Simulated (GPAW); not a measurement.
Runs of GPAW 26.7.0 on CuI (Marshite). It takes space group F-43m (No. 216, cubic). The conventional cell has a = 6.063 Å, b = 6.063 Å, c = 6.063 Å, α = 90.00°, β = 90.00°, γ = 90.00°. I (site symmetry -43m) has 4 Cu at 2.63 Å as nearest neighbours. Around Cu (site symmetry -43m) lie 4 I at 2.63 Å. 

| task | level | potentials or basis | spin | cell | k mesh | optimizer | fmax | max steps | convergence | eigensolver | gap on the mesh (eV) | pressure (GPa) | relaxed volume (Å³/atom) |
| --- | --- | --- | --- | --- | --- | --- | --- | --- | --- | --- | --- | --- | --- |
| relaxation of cell and atoms | revPBE+D3(BJ) | the program's PAW data sets (release 1.2.1) made for this functional, pw | off | relaxed | 8 × 8 × 8 | BFGS | 0.02 eV/Å | 40 | density=1e-05 forces=0.0001 | - | (c) | 0.0 | (d) |
| relaxation of cell and atoms | PBEsol+D4 | PAW data sets generated in the run's folder for this functional, pw | off | relaxed | 8 × 8 × 8 | BFGS | 0.02 eV/Å | 60 | density=1e-05 forces=0.0001 | - | 1.21 | 0.0 | (b) |
| relaxation of cell and atoms | BLYP+D3(BJ) | PAW data sets generated in the run's folder for this functional, pw | off | relaxed | 8 × 8 × 8 | FIRE | 0.01 eV/Å | 100 | density=1e-05 forces=0.0001 | davidson | (a) | 0.0 | 26.95 |
| relaxation of cell and atoms | revPBE+D4 | the program's PAW data sets (release 1.2.1) made for this functional, pw | off | relaxed | 8 × 8 × 8 | BFGS | 0.02 eV/Å | 100 | density=1e-05 forces=0.0001 | - | 1.35 | 0.1 | 26.79 |
| band structure | RPBE | the program's PAW data sets (release 1.2.1) made for this functional, pw | off | as given | 8 × 8 × 8 | - | - | - | - | - | 1.28 | 3.0 | - |
| band structure | PBEsol | PAW data sets generated in the run's folder for this functional, pw | off | as given | 8 × 8 × 8 | - | - | - | - | - | 1.03 | -1.9 | - |
| relaxation of cell and atoms | RPBE | the program's PAW data sets (release 1.2.1) made for this functional, pw | off | relaxed | 8 × 8 × 8 | LBFGS | 0.05 eV/Å | 60 | density=1e-05 forces=0.0001 | - | 1.10 | 0.3 | 29.93 |
| band structure | PBE | GPAW PAW data sets (gpaw-data 1.2.1), pw | SOC, no magnetisation | as given | 6 × 6 × 6 | - | - | - | - | - | 0.95 | 0.9 | - |

Alike in all rows: cutoff (eV) 600; smearing fermi-dirac 0.05 eV.

Task: Estimate the missing entries.

Result: (a) 1.27; (b) 26.01; (c) 1.37; (d) 26.60.

Caveats: with this Cu data set, volumes or pressures lay over 1.5 % or 2 GPa off other programs in two to four cells of ten; spin-orbit coupling is left out, which moves the levels of the heavy elements (some runs); the real-space grid changes only in steps as the cell moves (some runs); spin-orbit coupling was added after a scalar SCF, so levels and gaps hold it while energy, forces, pressure and moments don't (some runs); this program's spin-orbit splittings come out too wide for heavy elements (some runs).

A k mesh can miss the band edges, and rows without SOC leave out spin-orbit coupling on I.

Run times: 8 timed runs behind this (inputs of 2 atoms) took 33 s to 2.6 min of wall time each (median 48 s), on one thread of Intel Xeon Platinum 8375C (Ice Lake). Among them: RPBE band structure, 33 s; PBE band structure, 33 s; RPBE cell relaxation, 38 s; revPBE+D3(BJ) cell relaxation, 58 s; PBEsol+D4 cell relaxation, 1.7 min; BLYP+D3(BJ) cell relaxation, 2.6 min. Each time covers all that its run computed. The hosts were shared with other jobs.
